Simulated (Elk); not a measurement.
An Elk run on ZrS with settings drawn from a wide range, so not all are converged; totals and levels move with the basis, and no second program has checked them. The calculation used DFT, LDA (von Barth-Hedin), all-electron APW+lo, Dirac cores, scalar-relativistic bands (Elk 11.2.3 with local patches). Elk's input is in atomic units.

Command: `OMP_NUM_THREADS=1 elk` The run took about 23 s on 1 thread of a shared machine.

```
tasks
  0
  110
  115
  10
  21

xctype
  5

rgkmax
  5.5

gmaxvr
  12

lmaxapw
  10

lmaxo
  8

lmaxi
  2

nrmtscf
  2.5

nempty
  12

epspot
  1e-05

epsengy
  0.0001

maxscl
  60

swidth
  0.008

stype
  0

lradstp
  4

mixtype
  1

hmaxvr
  6

nxlo
  1

tforce
  .true.

lorbcnd
  .true.

sppath
  './'

avec
  0.00000000000 4.99054508981 4.99054508981
  4.99054508981 0.00000000000 4.99054508981
  4.99054508981 4.99054508981 0.00000000000

atoms
  2
  'Zr.in'
  1
  0.000000000000 0.000000000000 0.000000000000   0.000 0.000 0.000
  'S.in'
  1
  0.500000000000 0.500000000000 0.500000000000   0.000 0.000 0.000

ngridk
  6 6 6

wplot
  120 100 1
  -0.55 0.3

plot1d
  8 30
  0.0000000000 0.0000000000 0.0000000000
  0.5000000000 0.0000000000 0.5000000000
  0.6250000000 0.2500000000 0.6250000000
  0.3750000000 0.3750000000 0.7500000000
  0.0000000000 0.0000000000 0.0000000000
  0.5000000000 0.5000000000 0.5000000000
  0.5000000000 0.2500000000 0.7500000000
  0.5000000000 0.0000000000 0.5000000000
```

Muffin-tin radii in the species files: Zr 2.47, S 2.09 bohr.

Structure from Materials Project entry mp-1925 (possibly hypothetical), not relaxed further. The listed cell was then made from it by scaling, straining or moving an atom.

Question: What does the run give?

Answer: It converged; total energy -3994.3361 Ha, charge error 0.0003 e; sphere charges Zr1 37.62, S2 14.26 e; gap none; Zr1 core levels 1s 17786.9, 2s 2460.9, 2p1/2 2254.1, 2p3/2 2168.4, 3s 399.0, 3p1/2 322.0, 3p3/2 308.3, 3d3/2 172.0, 3d5/2 169.5 eV below the Fermi level; 20 SCF iterations.
